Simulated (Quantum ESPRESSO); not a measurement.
The system is HoBi.

```xyz
2
Lattice="0.0000 3.1140 3.1140 3.1140 0.0000 3.1140 3.1140 3.1140 0.0000" Properties=species:S:1:pos:R:3 pbc="T T T"
Bi    3.1140    3.1140    3.1140
Ho    0.0000    0.0000    0.0000
```

```yaml
Program: Quantum ESPRESSO 7.5
Task: phonons
Functional: LDA
Potentials_or_basis: JTH 2.0 LDA
Cutoff: 680 eV
Density_cutoff: 4082 eV
k_mesh: 5 × 5 × 5
Occupations: gaussian, width 0.2 eV
Spin: collinear spin, ferromagnetic start
Starting_moments: "[0.0, 4.0] μB"
Form_of_the_LDA_correlation: PW92
Mixing_beta: 0.3
Most_SCF_iterations: 120
SCF_threshold: 4e-10 Ry
```

The cell and the atoms were relaxed first, to 29.83 Å³/atom (a = 4.386 Å, b = 4.386 Å, c = 4.386 Å, α = 60.00°, β = 60.00°, γ = 60.00°), and the response was taken there.

Q: Which optical modes does the crystal have at the zone centre, and which show in infrared and Raman spectra?

A: The optical modes are T1u. Infrared active: T1u. None is Raman active.

Optical modes at Γ, degenerate ones joined:
```
cm⁻¹  components  symmetry  active in
 114           3       T1u         IR
```

Caveat: the k mesh is coarse; the mesh is thin for the phonons of a metal; the magnetic or orbital state may not be the lowest; without U or exact exchange the f levels are misplaced, which can close gaps and shift moments and volumes.

The LDA phonon run behind this needed 35 min of wall time on one thread of Arm Neoverse V1. The host was shared with other jobs, which can slow a run.
